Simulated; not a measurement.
Structure from Materials Project entry mp-12359 (possibly hypothetical), not relaxed further.

An input for AgSbTe$_{2}$ and the output that it gave: DFT, r2SCAN, all-electron LAPW, scalar-relativistic.

```yaml
crystal:
  lattice:
    - [4.348972, 0.0, 0.0]
    - [0.0, 4.348972, 0.0]
    - [0.0, 0.0, 6.060793]
  atoms:
    - { symbol: Ag, position: [0.5, 0.5, 0.0] }
    - { symbol: Sb, position: [0.0, 0.0, 0.5] }
    - { symbol: Te, position: [0.5, 0.5, 0.5] }
    - { symbol: Te, position: [0.0, 0.0, 0.0] }
kpoints:
  mp_grid: { grid: [8, 8, 6] }
  band_path:
    path:
      - [0.0, 0.0, 0.0]
      - [0.0, 0.5, 0.0]
      - [0.5, 0.5, 0.0]
      - [0.0, 0.0, 0.0]
      - [0.0, 0.0, 0.5]
      - [0.0, 0.5, 0.5]
      - [0.5, 0.5, 0.5]
      - [0.0, 0.0, 0.5]
      - [0.0, 0.5, 0.0]
    npoints: 8
scf:
  occupations: { method: fermi_dirac, width: 0.05 }
hamiltonian:
  xc: r2scan
  pseudopotentials: { kind: all_electron, lapw: { basis_error: 0.001 } }
output:
  forces: true
  stress: true
  eigenvalues: true
  fatbands: true
  populations: true
  dos: { projected: true, de: 0.2, e_range: [-14, 8] }
```

Output:

```
Ag: projections on atomic orbitals take those of the free atom 1s2 2s2 2p6 3s2 3p6 3d10 4s2 4p6 4d10 5s1, of charge +0.00 (hamiltonian.pseudopotentials.projection_atoms)
Sb: projections on atomic orbitals take those of the free atom 1s2 2s2 2p6 3s2 3p6 3d10 4s2 4p6 4d10 5s2 5p3, of charge +0.00 (hamiltonian.pseudopotentials.projection_atoms)
Te: projections on atomic orbitals take those of the free atom 1s2 2s2 2p6 3s2 3p6 3d10 4s2 4p6 4d10 5s2 5p4, of charge +0.00 (hamiltonian.pseudopotentials.projection_atoms)
LAPW: plane waves up to 7.396 Å⁻¹, error target 1.0e-3 eV per atom; small_component_spin mean_spin; Ag in spheres of 1.536 Å, 19 of its electrons in bands, Dirac shells []; Sb in spheres of 1.536 Å, 23 of its electrons in bands, Dirac shells []; Te in spheres of 1.495 Å, 24 of its electrons in bands, Dirac shells []
Engine: dft
Pseudopotentials: kind: all_electron
Pseudopotential: Ag, LAPW, valence charge 19, Koelling and Harmon's equation, gaussian nucleus
Pseudopotential: Sb, LAPW, valence charge 23, Koelling and Harmon's equation, gaussian nucleus
Pseudopotential: Te, LAPW, valence charge 24, Koelling and Harmon's equation, gaussian nucleus
Functional definition: r2SCAN
  parameter k0 = 0.174
  parameter k1 = 0.065
  parameter a1 = 4.9479
  exchange = r2scan_x(k0 = k0, k1 = k1, a1 = a1)
  correlation = r2scan_c
Crystal: 4 atoms, lattice volume = 114.631 Å³
Basis set: ecut = 208.40486601892036 eV, 775 PW (Γ), exchange–correlation at level 3
Bands: 54, of which v1, the nominal top of the filled ones, is band 45 counted from 1 (44 counted from 0)
Symmetry: 16 space group operations
Space group: P4/mmm (ITA 123), of the structure as read, at distance tolerance 4.9e-5 Å
k-points: 60 of 384
Non-local potential: Ag, projectors of the file, none
Non-local potential: Sb, projectors of the file, none
Non-local potential: Te, projectors of the file, none
Initial density: superposition of atomic densities (chi_scale 0.1, normalization cell, long waves kept (reshape's long-wave potential 0.01 eV rms))
Initial wavefunctions: plane waves of lowest kinetic energy (no species holds an atomic orbital)
Functional: x = r2scan, c = r2scan; τ floored in thin density (d = 2e-4 eV/Å³)
iter 1 solved again at ethr=7.11e-4 eV; its pass at ethr=1.00e-1 eV (dr2=6.40e-1 eV) is discarded
SCF iter   1: F=—  HF=-690888.644386 eV  |F-HF|=—  |Δ(HF+E_count)|=         —  Δρ=1.43e-2  dr2=6.40e-1  dr2_τ=1.37e-1  ethr=7.11e-4  ⟨swp⟩=2.5  Hψ=20634  notcnv=0
preconditioner: auto → LDOS  [metal: Δε(μ)=0.033 eV  Ē_g=9.702 eV  σ=0.050 eV  W_gap=0.16  n_scr=36 (ndim 8)  ℏωp=18.4 eV  f_vac=0.033  D(μ)=1.14/eV (n_scr^D=2)  β→1.0]
SCF iter   2: F=—  HF=-690888.604711 eV  |F-HF|=—  |Δ(HF+E_count)|=   3.97e-2  Δρ=6.18e-3  dr2=2.53e-1  dr2_τ=5.45e-1  ethr=7.11e-4  ⟨swp⟩=3.1  Hψ=10456  notcnv=0  defer=1
iter 3 solved again at ethr=1.18e-5 eV; its pass at ethr=2.81e-4 eV (dr2=1.07e-2 eV) is discarded
SCF iter   3: F=—  HF=-690888.543036 eV  |F-HF|=—  |Δ(HF+E_count)|=   6.17e-2  Δρ=1.57e-3  dr2=1.07e-2  dr2_τ=3.14e-2  ethr=1.18e-5  ⟨swp⟩=2.0  Hψ=16742  notcnv=0
SCF iter   4: F=—  HF=-690888.541422 eV  |F-HF|=—  |Δ(HF+E_count)|=         —  Δρ=2.23e-4  dr2=6.03e-5  dr2_τ=1.46e-3  ethr=1.18e-5  ⟨swp⟩=2.0  Hψ=9567  notcnv=0
the basis was enlarged: its passes take 345.9 KiB over the memory plan, 1 of 1 planned eigensolver slots
SCF iter   5: F=—  HF=-690888.541433 eV  |F-HF|=—  |Δ(HF+E_count)|=   1.14e-5  Δρ=6.34e-5  dr2=3.64e-6  dr2_τ=1.92e-4  ethr=6.70e-8  ⟨swp⟩=3.0  Hψ=10290  notcnv=0
SCF iter   6: F=—  HF=-690888.541438 eV  |F-HF|=—  |Δ(HF+E_count)|=   4.33e-6  Δρ=2.29e-5  dr2=6.16e-7  dr2_τ=3.83e-6  ethr=4.04e-9  ⟨swp⟩=3.0  Hψ=10434  notcnv=0
SCF iter   7: F=—  HF=-690888.541438 eV  |F-HF|=—  |Δ(HF+E_count)|=   4.15e-7  Δρ=5.06e-6  dr2=4.09e-8  dr2_τ=4.52e-7  ethr=6.85e-10  ⟨swp⟩=3.0  Hψ=10415  notcnv=0
SCF iter   8: F=-690888.541438 eV  HF=-690888.541438 eV  |F-HF|=2.33e-10  |Δ(HF+E_count)|=   4.31e-8  Δρ=1.24e-6  dr2=2.44e-9  dr2_τ=2.61e-8  ethr=4.55e-11  ⟨swp⟩=3.0  Hψ=10434  notcnv=0
SCF 1 converged in 8 iterations: F = -690888.541438 eV  dr2 = 2.44e-9
NSCF: frozen V_eff on 65 k-points
SCF converged after 8 iterations
Free energy (F): -690888.541438 eV
Harris-Foulkes:  -690888.541438 eV  (|F-HF|=2.33e-10)
Internal energy: -690888.527854 eV  (E = F + TS)
E sigma→0 (E₀):  -690888.534646 eV
Entropy (-TS):   -0.013584 eV (-3.396 meV/atom)
Fermi energy:    12.179906 eV
--- Per-component energies (eV) ---
  E_band       = -3526.285298
  E_kinetic    = 727671.983626
  E_xc         = -18391.347524
  E_electrostatic = -1400169.163956  (all electrons and nuclei)
  E_smearing   = -0.013584  (= −TS)
  E_closure    = 0.000000  (closes the sum)
  Σ components = -690888.541438   (vs F -690888.541438, Δ=0.00e0)
  Basis errors (estimates in eV, not in F): energy 4.4e-4 per atom: plane waves 4.0e-4 (2.1e-4 summed), levels above the bands 2.9e-70, relativity 1.6e-7, radial functions 4.0e-5, core shells 1.1e-7; eigenvalues (radial functions only) 1.7e-6; not estimated: angular momenta, meshes, grids; target (lapw.basis_error) 1.0e-3; muffin-tin radii Ag 1.536 Å, Sb 1.536 Å, Te 1.495 Å
--- Forces (eV/Å), atoms counted from 1 ---
  atom   1  Ag     0.00000000    -0.00000000    -0.00000000
  atom   2  Sb     0.00000000     0.00000000     0.00000000
  atom   3  Te     0.00000000    -0.00000000    -0.00000000
  atom   4  Te     0.00000000     0.00000000     0.00000000
  max |Σ_I F_I| component: 1.03e-29 eV/Å
--- Stress (GPa, compression-positive) ---
       -1.188797      -0.000000      -0.000000
       -0.000000      -1.188797      -0.000000
       -0.000000      -0.000000       0.072189
  P = ⅓ Tr σ = -0.7685 GPa (-7.685 kbar)
--- Band table (eV; the first three rows and the last of 60) ---
  k-point 0: bands = ["-151.5643", "-150.9935", "-136.3356", "-100.4776", "-100.4776", "-100.3856", "-99.9331", "-99.8459", "-99.8459", "-88.2193", "-88.2193", "-88.1910", "-81.7038", "-44.3534", "-44.3339", "-44.3339", "-25.8512", "-25.8468", "-25.7645", "-25.7645", "-25.7447", "-25.2765", "-25.2426", "-25.2426", "-25.1695", "-25.1657", "-18.1320", "-18.1317", "-18.1053", "-18.1016", "-18.1016", "-1.2709", "1.0808", "4.9988", "6.6433", "8.1250", "8.2220", "8.2753", "8.2753", "8.2933", "8.2933", "8.4612", "10.7331", "11.2449", "11.2449", "13.5375", "15.3417", "15.8132", "15.8132", "17.0228", "18.5634", "18.5634", "19.5331", "20.0753"]
  k-point 1: bands = ["-151.5643", "-150.9935", "-136.3356", "-100.4776", "-100.4776", "-100.3856", "-99.9331", "-99.8459", "-99.8459", "-88.2193", "-88.2193", "-88.1910", "-81.7038", "-44.3534", "-44.3339", "-44.3339", "-25.8512", "-25.8468", "-25.7645", "-25.7645", "-25.7447", "-25.2763", "-25.2426", "-25.2426", "-25.1695", "-25.1657", "-18.1320", "-18.1317", "-18.1056", "-18.1016", "-18.1016", "-1.2067", "0.9609", "4.7391", "7.1359", "8.0728", "8.0728", "8.1258", "8.2221", "8.4321", "8.5536", "8.5536", "10.7020", "11.1386", "11.1386", "14.1040", "15.3730", "15.7757", "15.7757", "15.8092", "18.9089", "18.9089", "18.9239", "20.0841"]
  k-point 2: bands = ["-151.5643", "-150.9935", "-136.3356", "-100.4776", "-100.4776", "-100.3856", "-99.9331", "-99.8459", "-99.8459", "-88.2193", "-88.2193", "-88.1910", "-81.7038", "-44.3534", "-44.3339", "-44.3339", "-25.8512", "-25.8468", "-25.7645", "-25.7645", "-25.7445", "-25.2760", "-25.2425", "-25.2425", "-25.1695", "-25.1657", "-18.1320", "-18.1317", "-18.1062", "-18.1017", "-18.1017", "-1.0541", "0.6926", "4.4892", "7.3009", "7.9405", "7.9405", "8.1275", "8.2223", "8.8205", "8.8205", "9.2654", "10.7037", "10.9082", "10.9082", "13.5972", "15.4420", "15.6032", "15.7404", "15.7404", "18.3154", "19.6157", "19.6157", "19.9876"]
  k-point 59: bands = ["-151.5643", "-150.9935", "-136.3356", "-100.4776", "-100.4776", "-100.3856", "-99.9331", "-99.8459", "-99.8459", "-88.2193", "-88.2193", "-88.1910", "-81.7037", "-44.3534", "-44.3341", "-44.3341", "-25.8518", "-25.8445", "-25.7648", "-25.7648", "-25.7436", "-25.2751", "-25.2428", "-25.2428", "-25.1700", "-25.1636", "-18.1380", "-18.1262", "-18.1028", "-18.1025", "-18.1025", "0.8190", "1.0762", "2.4854", "6.4107", "6.4107", "7.4315", "8.4477", "8.4477", "8.4752", "8.6256", "9.0202", "9.0202", "9.8686", "11.7017", "12.4051", "15.8171", "17.5662", "17.5662", "18.0717", "18.0717", "18.2550", "19.9332", "19.9332"]
--- Löwdin populations: 4 sites ---
  site symbol       q [e]
     0     Ag     46.5059
     1     Sb     50.7789
     2     Te     52.1337
     3     Te     52.3757
  spilling = 0.001019 (of n_electrons = 202.000000)
```

Timing: the run behind this (4 atoms in its input) needed 2.1 min of wall time on one thread (processor not recorded). The program was a development build.
